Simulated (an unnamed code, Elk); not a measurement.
## LaAg: computed DOS

```cif
data_structure
_symmetry_space_group_name_H-M 'Pm-3m'
_symmetry_Int_Tables_number 221
_cell_length_a 3.7600
_cell_length_b 3.7600
_cell_length_c 3.7600
_cell_angle_alpha 90.000
_cell_angle_beta 90.000
_cell_angle_gamma 90.000
_cell_volume 53.16
loop_
_atom_site_label
_atom_site_type_symbol
_atom_site_symmetry_multiplicity
_atom_site_Wyckoff_symbol
_atom_site_fract_x
_atom_site_fract_y
_atom_site_fract_z
_atom_site_occupancy
La1 La 1 b 0.50000 0.50000 0.50000 1
Ag1 Ag 1 a 0.00000 0.00000 0.00000 1
```

The runs use the primitive cell with vectors (3.760, 0.000, 0.000), (0.000, 3.760, 0.000), (0.000, 0.000, 3.760) Å, to which the k mesh refers.

The cell is COD entry 9008798, as deposited and not checked against the literature; nothing was relaxed.

No spin–orbit coupling, which matters for the heavy atoms here.

The calculation used DFT, PBE, all-electron APW+lo, Dirac cores, scalar-relativistic bands in Elk 11.2.3 with local patches.

Numerical set-up: a Γ-centred 8×8×8 k mesh, Fermi–Dirac smearing of 0.0272 eV, R·Kmax = 8 on the mean sphere radius, lmax = 10, no spin polarisation; local orbitals for empty d or f shells were added to the species files; the unnamed code's LAPW agrees with Elk's plain run of this crystal in finding no gap (where the two part, Elk's levels and gaps are left out).

**Question.** Which of the resolved shells contributes most within 0.3 eV of the Fermi level?

**Answer.** La d, with 32 % of all states there; Ag p follows with 7 %.

**Question.** Where is the centre of the filled Ag d states between -15 eV and the top of the filled states?

**Answer.** -4.77 eV from the Fermi level.

**Question.** Tabulate the density of states.

**Answer.** States per eV and cell, averaged over 0.6 eV, from -5.5 to 5.9 eV, with energies (bin centres) from the Fermi level; empty bins are left out. The partial columns, the largest 4 alone, are parts inside the muffin-tin spheres by angular momentum, or the part between the spheres (interstitial), summed over atoms of an element.
| E (eV) | total | La f | Ag d | interstitial | La d |
| --- | --- | --- | --- | --- | --- |
| -5.3 | 4.69 | 0.01 | 3.95 | 0.57 | 0.08 |
| -4.8 | 11.73 | 0.03 | 10.33 | 1.07 | 0.13 |
| -4.2 | 1.22 | 0.00 | 0.96 | 0.17 | 0.00 |
| -3.6 | 0.39 | 0.00 | 0.03 | 0.20 | 0.01 |
| -3.0 | 0.99 | 0.01 | 0.09 | 0.46 | 0.08 |
| -2.4 | 1.63 | 0.02 | 0.18 | 0.70 | 0.20 |
| -1.9 | 0.17 | 0.00 | 0.01 | 0.08 | 0.03 |
| -1.3 | 0.52 | 0.01 | 0.02 | 0.27 | 0.11 |
| -0.7 | 1.57 | 0.06 | 0.08 | 0.80 | 0.33 |
| -0.1 | 2.19 | 0.12 | 0.14 | 1.01 | 0.62 |
| 0.5 | 2.36 | 0.26 | 0.14 | 0.99 | 0.75 |
| 1.0 | 4.40 | 2.25 | 0.08 | 1.06 | 0.76 |
| 1.6 | 15.59 | 13.45 | 0.11 | 1.26 | 0.52 |
| 2.2 | 6.96 | 5.58 | 0.05 | 0.61 | 0.55 |
| 2.8 | 2.33 | 0.79 | 0.07 | 0.55 | 0.77 |
| 3.3 | 1.86 | 0.27 | 0.10 | 0.53 | 0.84 |
| 3.9 | 2.39 | 0.19 | 0.13 | 0.68 | 1.24 |
| 4.5 | 0.99 | 0.07 | 0.04 | 0.30 | 0.48 |
| 5.1 | 0.21 | 0.02 | 0.01 | 0.07 | 0.07 |
| 5.7 | 0.81 | 0.06 | 0.02 | 0.26 | 0.33 |

Wall times with 2 atoms in the input: unnamed code, 30 s on one thread (processor not recorded). Time covers all that its run computed. Some hosts were shared, so the times are rough. The unnamed code was a development build.
